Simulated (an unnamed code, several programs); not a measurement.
LiAsF₆ (R-3) from a database structure, relaxed with r2SCAN in the unnamed code (plane waves, PAW): space group R-3 (No. 148), trigonal; a = 4.944 Å, c = 13.071 Å in the conventional setting, 11.53 Å³ an atom. Around Li lie 6 F at 2.02 Å; around As lie 6 F at 1.74 Å; around F lie 1 As at 1.74 Å and 1 Li at 2.02 Å. The cell was then scaled with its shape and fractional coordinates held, which makes it stiffer than a relaxed compression. Spin-unpolarised throughout; all numbers are computed.

```csv
V (Å³/atom),E (meV/atom)
10.836,17.89
11.182,4.22
11.528,0.00
12.220,14.23
```

Task: Pass a cubic E = c₀ + c₁u + c₂u² + c₃u³, with u = V − 11.441 Å³, through these points.

Result: c₀ = 0.25, c₁ = -5.874, c₂ = 35.029, c₃ = -5.7136 (meV and Å³).

Task: Where is the minimum, and what bulk modulus follows?

Result: dE/du = 0 at u = +0.086, so V₀ = 11.53 Å³. B = V₀ d²E/dV² = 11.53 × (2c₂ + 6c₃u) = 11.53 × 67.122 = 774 meV/Å³, and 1 meV/Å³ is 0.16022 GPa: 124 GPa. A third-order Birch-Murnaghan fit to all five points gives 11.53 Å³ and 123 GPa.

Task: Predict the energy and the pressure at the withheld volume, 11.874 Å³.

Result: With u = +0.433: E ≈ 3.81 meV and P = −dE/dV ≈ -3.40 GPa. The run gives 3.75 meV and, from its stress, -3.39 GPa.

Run times: 5 of the runs behind this (r2SCAN single point; inputs of 8 atoms) needed 2.4 to 2.9 s of wall time each (median 2.5 s), on 2 threads of AMD EPYC 9R45 (Zen 5). Launch command: `dft run input.yaml --threads 2 --pin off --max-ram 3686MiB --backend cpu --events-out ev --progress --plain --runs-dir out`. The hosts were shared with other jobs. The unnamed code was a development build.
